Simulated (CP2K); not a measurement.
# GaAs (P6_3mc) in CP2K: notebook

Runs on GaAs. Level: LDA. Tasks: single point, elastic constants, phonons.

All numbers are computed with CP2K 2026.2; they aren't measurements. Logs are shortened: lines on timing, memory, paths and dates and some standing lists are left out, and cuts for length are marked.

## (1) Starting point

Symmetry: P6_3mc, No. 186, hexagonal system. The conventional cell has a = 3.994 Å, b = 3.994 Å, c = 6.586 Å, α = 90.00°, β = 90.00°, γ = 120.00°. As (site symmetry 3m) has 4 Ga at 2.45 to 2.46 Å as nearest neighbours. Around Ga (site symmetry 3m) lie 4 As at 2.45 to 2.46 Å.

Measurements of this composition are mostly on another form, of space group No. 216.

## (2) Single point, LDA, 22.81 Å³/atom (strain 1 of 0.003)

File gaas_elastic.inp:

```
&GLOBAL
  PROJECT gaas_elastic
  RUN_TYPE ENERGY_FORCE
  PRINT_LEVEL LOW
&END GLOBAL
&FORCE_EVAL
  METHOD QS
  STRESS_TENSOR ANALYTICAL
  &DFT
    BASIS_SET_FILE_NAME BASIS_MOLOPT_UZH
    POTENTIAL_FILE_NAME GTH_POTENTIALS
    &MGRID
      CUTOFF 450
      REL_CUTOFF 60
      NGRIDS 5
    &END MGRID
    &QS
      METHOD GPW
      EPS_DEFAULT 1.0E-10
    &END QS
    &KPOINTS
      SCHEME MONKHORST-PACK 6 6 3
      GAMMA_CENTERED T
      SYMMETRY T
      SYMMETRY_BACKEND SPGLIB
    &END KPOINTS
    &SCF
      SCF_GUESS ATOMIC
      EPS_SCF 1.0E-6
      MAX_SCF 100
      ADDED_MOS 14
      CHOLESKY OFF
      EPS_EIGVAL 1.0E-7
      &DIAGONALIZATION ON
        ALGORITHM STANDARD
      &END DIAGONALIZATION
      &MIXING ON
        METHOD BROYDEN_MIXING
        ALPHA 0.4
        BETA 1.5
        NBUFFER 8
      &END MIXING
      &SMEAR ON
        METHOD FERMI_DIRAC
        ELECTRONIC_TEMPERATURE 580.23
      &END SMEAR
    &END SCF
    &XC
      &XC_FUNCTIONAL
        &LDA_X
        &END LDA_X
        &LDA_C_PW
        &END LDA_C_PW
      &END XC_FUNCTIONAL
    &END XC
    &PRINT
      &KPOINTS ON
      &END KPOINTS
      &MULLIKEN ON
      &END MULLIKEN
      &MO ON
        ENERGIES T
        OCCUPATION_NUMBERS T
        &EACH
          QS_SCF 0
        &END EACH
        ADD_LAST NUMERIC
      &END MO
    &END PRINT
  &END DFT
  &SUBSYS
    &CELL
      ABC 4.0055712145 3.9965890031 6.5861091900
      ALPHA_BETA_GAMMA 90.0000000000 90.0000000000 120.0743735795
      PERIODIC XYZ
    &END CELL
    &COORD
      As  2.0027856074 1.1528502586 5.7563641512
      As  -0.0000000002 2.3057005175 2.4633095562
      Ga  2.0027856074 1.1528502586 3.2929498759
      Ga  -0.0000000002 2.3057005175 6.5860044709
    &END COORD
    &KIND As
      BASIS_SET TZVP-MOLOPT-PBE-GTH-q5
      POTENTIAL GTH-PADE-q5
    &END KIND
    &KIND Ga
      BASIS_SET TZVP-MOLOPT-PBE-GTH-q13
      POTENTIAL GTH-PADE-q13
    &END KIND
    &PRINT
      &ATOMIC_COORDINATES ON
      &END ATOMIC_COORDINATES
      &CELL ON
      &END CELL
    &END PRINT
  &END SUBSYS
  &PRINT
    &FORCES ON
    &END FORCES
    &STRESS_TENSOR ON
    &END STRESS_TENSOR
  &END PRINT
&END FORCE_EVAL
```

Potentials or basis: GTH_POTENTIALS As GTH-PADE-q5, Ga GTH-PADE-q13; TZVP-MOLOPT-PBE-GTH basis.

The run is started by

```sh
OMP_NUM_THREADS=1 cp2k.psmp -i gaas_elastic.inp -o gaas_elastic.out
```

gaas_elastic.out:

```text

 CP2K| version string:                                       CP2K version 2026.2
 CP2K| Input file name                                          gaas_elastic.inp

 GLOBAL| Force Environment number                                              1
 GLOBAL| Basis set file name                                    BASIS_MOLOPT_UZH
 GLOBAL| Potential file name                                      GTH_POTENTIALS
 GLOBAL| MM Potential file name                                     MM_POTENTIAL
 GLOBAL| Coordinate file name                                      __STD_INPUT__
 GLOBAL| Method name                                                        CP2K
 GLOBAL| Project name                                               gaas_elastic
 GLOBAL| Run type                                                   ENERGY_FORCE
 GLOBAL| FFT library                                                       FFTW3
[... 8 lines left out ...]
 GLOBAL| CPU model name                                                  UNKNOWN

 CELL| Volume [angstrom^3]:                                            91.240476
 CELL| Vector a [angstrom]:       4.006     0.000     0.000   |a| =     4.005571
 CELL| Vector b [angstrom]:      -2.003     3.459     0.000   |b| =     3.996589
 CELL| Vector c [angstrom]:       0.000     0.000     6.586   |c| =     6.586109
 CELL| Angle (b,c), alpha [degree]:                                    90.000000
 CELL| Angle (a,c), beta  [degree]:                                    90.000000
 CELL| Angle (a,b), gamma [degree]:                                   120.074374
 CELL| Numerically orthorhombic:                                              NO
 CELL| Periodicity                                                           XYZ

 CELL_REF| Volume [angstrom^3]:                                        91.240476
 CELL_REF| Vector a [angstrom     4.006     0.000     0.000   |a| =     4.005571
 CELL_REF| Vector b [angstrom    -2.003     3.459     0.000   |b| =     3.996589
 CELL_REF| Vector c [angstrom     0.000     0.000     6.586   |c| =     6.586109
 CELL_REF| Angle (b,c), alpha [degree]:                                90.000000
 CELL_REF| Angle (a,c), beta  [degree]:                                90.000000
 CELL_REF| Angle (a,b), gamma [degree]:                               120.074374
 CELL_REF| Numerically orthorhombic:                                          NO
 CELL_REF| Periodicity                                                       XYZ
[... 9 lines left out ...]
 TOTAL NUMBERS AND MAXIMUM NUMBERS

  Total number of            - Atomic kinds:                                   2
                             - Atoms:                                          4
                             - Shell sets:                                     4
                             - Shells:                                        34
                             - Primitive Cartesian functions:                 20
                             - Cartesian basis functions:                    116
                             - Spherical basis functions:                    102

  Maximum angular momentum of the orbital basis functions:                     3

 MODULE QUICKSTEP: ATOMIC COORDINATES IN ANGSTROM

   Atom Kind Element         X             Y             Z       Z(eff)     Mass
      1    1 As   33      2.002786      1.152850      5.756364   5.0000  74.9216
      2    1 As   33     -0.000000      2.305701      2.463310   5.0000  74.9216
      3    2 Ga   31      2.002786      1.152850      3.292950  13.0000  69.7230
      4    2 Ga   31     -0.000000      2.305701      6.586004  13.0000  69.7230

 SCF PARAMETERS         Density guess:                                    ATOMIC
[... 9 lines left out ...]
                        --------------------------------------------------------
                        level_shift [a.u.]:                             0.000000
                        added MOs                                        14    0
                        --------------------------------------------------------
                        Mixing method:                            BROYDEN_MIXING
                                                charge density mixing in g-space
                        --------------------------------------------------------
                        Smear method:                                FERMI_DIRAC
                        Electronic temperature [K]:                        580.2
                        Electronic temperature [a.u.]:                  1.84E-03
                        Accuracy threshold:                             1.00E-10
                        --------------------------------------------------------
                        No outer SCF

 *******************************************************************************
                                    Kpoints
 *******************************************************************************
 BRILLOUIN| K-point scheme                                        Monkhorst-Pack
 BRILLOUIN| K-Point grid                                             6    6    3
 BRILLOUIN| Gamma-centered k-point mesh                                     ON
 BRILLOUIN| K-point symmetry accuracy                               0.100000E-05
 BRILLOUIN| K-Point point group symmetrization                                ON
 BRILLOUIN| Symmetry backend                                             SPGLIB
 BRILLOUIN| Symmetry reduction method                                    SPGLIB
 BRILLOUIN| Wavefunction type                                            COMPLEX
 BRILLOUIN| List of Kpoints [2 Pi/Bohr]                                       26
 BRILLOUIN| Number           Weight            X              Y              Z
 BRILLOUIN|     1           0.03704       -0.33333       -0.33333       -0.33333
 BRILLOUIN|     2           0.01852       -0.33333       -0.33333        0.00000
 BRILLOUIN|     3           0.07407       -0.33333       -0.16667       -0.33333
 BRILLOUIN|     4           0.03704       -0.33333       -0.16667        0.00000
 BRILLOUIN|     5           0.07407       -0.33333        0.00000       -0.33333
 BRILLOUIN|     6           0.03704       -0.33333        0.00000        0.00000
[... 18 lines left out ...]
 BRILLOUIN|    25           0.03704        0.50000        0.00000       -0.33333
 BRILLOUIN|    26           0.01852        0.50000        0.00000        0.00000
 *******************************************************************************

 Extrapolation method: initial_guess

 Number of electrons:                                                         36
 Number of occupied orbitals:                                                 18
 Number of molecular orbitals:                                                32

 Number of orbital functions:                                                102
 Number of independent orbital functions:                                    102

 SCF WAVEFUNCTION OPTIMIZATION

  Step     Update method      Time    Convergence         Total energy    Change
  ------------------------------------------------------------------------------
     1 NoMix/Diag. 0.40E+00    1.9     0.93534174      -162.0542761403 -1.62E+02
     2 Broy./Diag. 0.40E+00    2.5     0.02776521      -162.2217179504 -1.67E-01
     3 Broy./Diag. 0.40E+00    2.5     0.05632237      -161.8687687922  3.53E-01
     4 Broy./Diag. 0.40E+00    2.5     0.01678867      -161.7483511229  1.20E-01
     5 Broy./Diag. 0.40E+00    2.5     0.00275047      -161.8092970875 -6.09E-02
     6 Broy./Diag. 0.40E+00    2.5     0.00678619      -161.8352868316 -2.60E-02
     7 Broy./Diag. 0.40E+00    2.6     0.00083234      -161.8455316293 -1.02E-02
     8 Broy./Diag. 0.40E+00    2.6     0.00085409      -161.8500809169 -4.55E-03
     9 Broy./Diag. 0.40E+00    2.5     0.00013018      -161.8527215109 -2.64E-03
    10 Broy./Diag. 0.40E+00    2.6     0.00012647      -161.8529297229 -2.08E-04
    11 Broy./Diag. 0.40E+00    2.6     0.00002158      -161.8526828315  2.47E-04
    12 Broy./Diag. 0.40E+00    2.6     0.00000588      -161.8525631148  1.20E-04
    13 Broy./Diag. 0.40E+00    2.6     0.00000597      -161.8525234265  3.97E-05
    14 Broy./Diag. 0.40E+00    2.6     0.00000045      -161.8525284193 -4.99E-06

  *** SCF run converged in    14 steps ***

  Electronic density on regular grids:        -35.9999999254        0.0000000746
  Core density on regular grids:               35.9999999957       -0.0000000043
  Total charge density on r-space grids:        0.0000000703
  Total charge density g-space grids:           0.0000000703

  Overlap energy of the core charge distribution:               0.00000000926989
  Self energy of the core charge distribution:               -221.71233516733454
  Core Hamiltonian energy:                                     64.02645946638108
  Hartree energy:                                              18.89442063651531
  Exchange-correlation energy:                                -23.06104051894315
  Electronic entropic energy:                                  -0.00003284502729
  Fermi energy:                                                 0.15097068533925

  Total energy:                                              -161.85252841932996
  Total energy (extrapolated to T->0):                       -161.85251199681630

 MO| EIGENVALUES AND OCCUPATION NUMBERS FOR K POINT 1
 MO|
 MO|  Index      Eigenvalue [a.u.]        Eigenvalue [eV]             Occupation
 MO|      1              -0.403904             -10.990777               2.000000
 MO|      2              -0.403892             -10.990470               2.000000
 MO|      3              -0.399627             -10.874416               2.000000
 MO|      4              -0.399259             -10.864391               2.000000
 MO|      5              -0.399248             -10.864093               2.000000
 MO|      6              -0.399154             -10.861538               2.000000
[... 24 lines left out ...]
 MO|     31               0.667285              18.157737               0.000000
 MO|     32               0.697589              18.982362               0.000000
 MO| Sum:                                                              36.000000
 MO| E(Fermi):            0.150971 a.u.          4.108121 eV
 MO| Band gap:            0.172824 a.u.          4.702773 eV

 MO| EIGENVALUES AND OCCUPATION NUMBERS FOR K POINT 2
 MO|
 MO|  Index      Eigenvalue [a.u.]        Eigenvalue [eV]             Occupation
 MO|      1              -0.403977             -10.992786               2.000000
 MO|      2              -0.403956             -10.992188               2.000000
 MO|      3              -0.399926             -10.882537               2.000000
 MO|      4              -0.399147             -10.861332               2.000000
 MO|      5              -0.399126             -10.860781               2.000000
 MO|      6              -0.399003             -10.857419               2.000000
[... 450 lines left out ...]
 MO| EIGENVALUES AND OCCUPATION NUMBERS FOR K POINT 14
 MO|
 MO|  Index      Eigenvalue [a.u.]        Eigenvalue [eV]             Occupation
 MO|      1              -0.403669             -10.984387               2.000000
 MO|      2              -0.401223             -10.917833               2.000000
 MO|      3              -0.400277             -10.892083               2.000000
 MO|      4              -0.400175             -10.889318               2.000000
 MO|      5              -0.399655             -10.875162               2.000000
 MO|      6              -0.399631             -10.874499               2.000000
[... 24 lines left out ...]
 MO|     31               0.578679              15.746653               0.000000
 MO|     32               0.581212              15.815588               0.000000
 MO| Sum:                                                              35.999885
 MO| E(Fermi):            0.150971 a.u.          4.108121 eV

 [... the levels of further k-points ...]

 !-----------------------------------------------------------------------------!
                     Mulliken Population Analysis

 #  Atom  Element  Kind  Atomic population                           Net charge
       1     As       1          4.353061                              0.646939
       2     As       1          4.353059                              0.646941
       3     Ga       2         13.646941                             -0.646941
       4     Ga       2         13.646940                             -0.646940
 # Total charge                             36.000000                  0.000000

 !-----------------------------------------------------------------------------!

 ENERGY| Total FORCE_EVAL ( QS ) energy [hartree]           -161.852534932787734

 FORCES| Atomic forces [hartree/bohr]
 FORCES|   Atom     x               y               z               |f|
 FORCES|      1  3.73440833E-11  3.63808235E-04  8.67322719E-05   3.74003902E-04
 FORCES|      2 -3.73404739E-11 -3.63808139E-04  8.67306025E-05   3.74003422E-04
 FORCES|      3 -4.22393839E-11  3.01024923E-04 -8.89297972E-05   3.13886146E-04
 FORCES|      4  4.22835984E-11 -3.01025018E-04 -8.89309634E-05   3.13886568E-04
 FORCES| Sum     4.78239536E-14  1.03943330E-13 -4.39788628E-06
 FORCES| Total atomic force                                       4.39788628E-06

 STRESS| Analytical stress tensor [bar]
 STRESS|                        x                   y                   z
 STRESS|      x       -2.53004786260E+04  -1.95802214487E-01  -2.63475407770E-09
 STRESS|      y       -1.95802214487E-01  -2.17013642924E+04   1.63468236177E-03
 STRESS|      z       -2.63475407770E-09   1.63468236177E-03  -2.21219865950E+04
 STRESS| 1/3 Trace                                            -2.30412765045E+04
 STRESS| Determinant                                          -1.21461852129E+13

 STRESS| Eigenvectors and eigenvalues of the analytical stress tensor [bar]
 STRESS|                        1                   2                   3
 STRESS| Eigenvalues  -2.53004786366E+04  -2.21219865950E+04  -2.17013642818E+04
 STRESS|      x           0.999999998520      0.000000000239     -0.000054402888
 STRESS|      y           0.000054402888     -0.000003886342      0.999999998513
 STRESS|      z          -0.000000000027      0.999999999992      0.000003886342
```

Run time: 43 s. Hardware: 1 thread of Arm Neoverse V2, shared host; peak memory 0.43 GiB.

What came out:

- Free energy: -4404.2315 eV
- Pressure: -2.3 GPa
- Largest force: 0.019 eV/Å
- Band gap on the k mesh: 0.21 eV, direct
- Mulliken charges: As +0.65; Ga -0.65 e

Caveat: Mulliken charges move with the basis; the basis of atomic orbitals isn't converged, which shifts pressures, moduli and gaps.

## (3) Single point, LDA, 22.67 Å³/atom (strain 1 of -0.003)

Edit gaas_elastic.inp of step 2 so:

```diff
@@ -11,2 +11,3 @@
     POTENTIAL_FILE_NAME GTH_POTENTIALS
+    WFN_RESTART_FILE_NAME previous-RESTART.kp
     &MGRID
@@ -27,3 +28,3 @@
     &SCF
-      SCF_GUESS ATOMIC
+      SCF_GUESS RESTART
       EPS_SCF 1.0E-6
@@ -72,4 +73,4 @@
     &CELL
-      ABC 4.0055712145 3.9965890031 6.5861091900
-      ALPHA_BETA_GAMMA 90.0000000000 90.0000000000 120.0743735795
+      ABC 3.9816096719 3.9905986225 6.5861091900
+      ALPHA_BETA_GAMMA 90.0000000000 90.0000000000 119.9255147768
       PERIODIC XYZ
@@ -77,5 +78,5 @@
     &COORD
-      As  2.0027856074 1.1528502586 5.7563641512
+      As  1.9908048362 1.1528502586 5.7563641512
       As  -0.0000000002 2.3057005175 2.4633095562
-      Ga  2.0027856074 1.1528502586 3.2929498759
+      Ga  1.9908048362 1.1528502586 3.2929498759
       Ga  -0.0000000002 2.3057005175 6.5860044709
```

Potentials or basis: GTH_POTENTIALS As GTH-PADE-q5, Ga GTH-PADE-q13; TZVP-MOLOPT-PBE-GTH basis.

The run is started by

```sh
OMP_NUM_THREADS=1 cp2k.psmp -i gaas_elastic.inp -o gaas_elastic.out
```

Run time: 33 s. Hardware: 1 thread of Arm Neoverse V2, shared host; peak memory 0.43 GiB.

Results (log left out):

```
Free energy            : -4404.2386 eV
Pressure               : -1.9 GPa
Largest force          : 0.026 eV/Å
Band gap on the k mesh : 0.25 eV, direct
Mulliken charges       : As +0.66; Ga -0.66 e
```

Caveat: Mulliken charges move with the basis; the basis of atomic orbitals isn't converged, which shifts pressures, moduli and gaps.

## (4) Single point, LDA, 22.81 Å³/atom (strain 2 of 0.003)

Edit gaas_elastic.inp of step 3 so:

```diff
@@ -73,4 +73,4 @@
     &CELL
-      ABC 3.9816096719 3.9905986225 6.5861091900
-      ALPHA_BETA_GAMMA 90.0000000000 90.0000000000 119.9255147768
+      ABC 3.9935904432 4.0025793837 6.5861091900
+      ALPHA_BETA_GAMMA 90.0000000000 90.0000000000 119.9257377313
       PERIODIC XYZ
@@ -78,6 +78,6 @@
     &COORD
-      As  1.9908048362 1.1528502586 5.7563641512
-      As  -0.0000000002 2.3057005175 2.4633095562
-      Ga  1.9908048362 1.1528502586 3.2929498759
-      Ga  -0.0000000002 2.3057005175 6.5860044709
+      As  1.9967952218 1.1563088094 5.7563641512
+      As  -0.0000000002 2.3126176190 2.4633095562
+      Ga  1.9967952218 1.1563088094 3.2929498759
+      Ga  -0.0000000002 2.3126176190 6.5860044709
     &END COORD
```

The run is started by

```sh
OMP_NUM_THREADS=1 cp2k.psmp -i gaas_elastic.inp -o gaas_elastic.out
```

It took 30 s on 1 thread of Arm Neoverse V2, shared host; peak memory 0.43 GiB.

It converged, with:

- Free energy: -4404.2315 eV
- Pressure: -2.3 GPa
- Largest force: 0.019 eV/Å
- Band gap on the k mesh: 0.21 eV, direct
- Mulliken charges: As +0.65; Ga -0.65 e

Caveat: Mulliken charges move with the basis; the basis of atomic orbitals isn't converged, which shifts pressures, moduli and gaps.

## (5) Single point, LDA, 22.67 Å³/atom (strain 2 of -0.003)

Edit gaas_elastic.inp of step 4 so:

```diff
@@ -73,4 +73,4 @@
     &CELL
-      ABC 3.9935904432 4.0025793837 6.5861091900
-      ALPHA_BETA_GAMMA 90.0000000000 90.0000000000 119.9257377313
+      ABC 3.9935904432 3.9846082419 6.5861091900
+      ALPHA_BETA_GAMMA 90.0000000000 90.0000000000 120.0745972025
       PERIODIC XYZ
@@ -78,6 +78,6 @@
     &COORD
-      As  1.9967952218 1.1563088094 5.7563641512
-      As  -0.0000000002 2.3126176190 2.4633095562
-      Ga  1.9967952218 1.1563088094 3.2929498759
-      Ga  -0.0000000002 2.3126176190 6.5860044709
+      As  1.9967952218 1.1493917078 5.7563641512
+      As  -0.0000000002 2.2987834160 2.4633095562
+      Ga  1.9967952218 1.1493917078 3.2929498759
+      Ga  -0.0000000002 2.2987834160 6.5860044709
     &END COORD
```

The run is started by

```sh
OMP_NUM_THREADS=1 cp2k.psmp -i gaas_elastic.inp -o gaas_elastic.out
```

Run time: 33 s. Hardware: 1 thread of Arm Neoverse V2, shared host; peak memory 0.43 GiB.

The run converged. Its results:

```yaml
Free_energy: -4404.2386 eV
Pressure: -1.9 GPa
Largest_force: 0.026 eV/Å
Band_gap_on_the_k_mesh: 0.25 eV, direct
Mulliken_charges: As +0.66; Ga -0.66 e
```

Caveat: Mulliken charges move with the basis; the basis of atomic orbitals isn't converged, which shifts pressures, moduli and gaps.

[end of part 1 of 3]
